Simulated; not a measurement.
## How much do the gradients of NaH2N depend on the method?

Cell: a computed structure from the Materials Project (it need not be an observed phase), atoms as given.

Space group Fddd:1 (No. 70); a = 7.8110, b = 9.0005, c = 10.1430 Å.

```
site  Wyckoff  site symmetry       x       y       z
  Na      16g            ..2  0.2500  0.2500  0.3968
   H      32h              1  0.5747  0.7157  0.6782
   N      16e            2..  0.4913  0.2500  0.2500
```

One atom of each set is listed; the run and its k-mesh use a cell of 16 atoms with edges of 6.78, 6.40, 5.96 Å.

First run. Computed with an electronic-structure code: DFT, PBE, plane waves and PAW, scalar-relativistic, 420 eV cutoff, Γ-centred 6×6×6 k-points, Fermi–Dirac smearing 0.02 eV.

```csv
site,V_zz (10²¹ V/m²),η
Na,-1.02,0.49
H,3.78,0.10
N,-7.02,0.85
```

Second run. The same atoms and settings, except that the functional is r2SCAN and the cutoff is 500 eV.

Task: Given the first result, estimate the second.

Result: 

| site | V_zz | η | change of V_zz |
| --- | --- | --- | --- |
| Na | -1.05 | 0.50 | -0.03 |
| H | 3.76 | 0.11 | -0.02 |
| N | -7.43 | 0.83 | -0.41 |

The largest change of V_zz is on N, from -7.02 to -7.43. In per cent, |V_zz| changes by +3 on Na, -1 on H, +6 on N (all sites that start above 0.5).

Run times: of two timed runs behind this (inputs of 16 atoms), the shorter took 29 s of wall time and the longer 66 s, on one thread of Arm Neoverse V1. Launch command: `dft run input.yaml --threads 1 --pin off --max-ram 2560MiB --backend cpu --events-out ev --progress --plain --runs-dir out`. The hosts were shared with other jobs. The program was a development build.
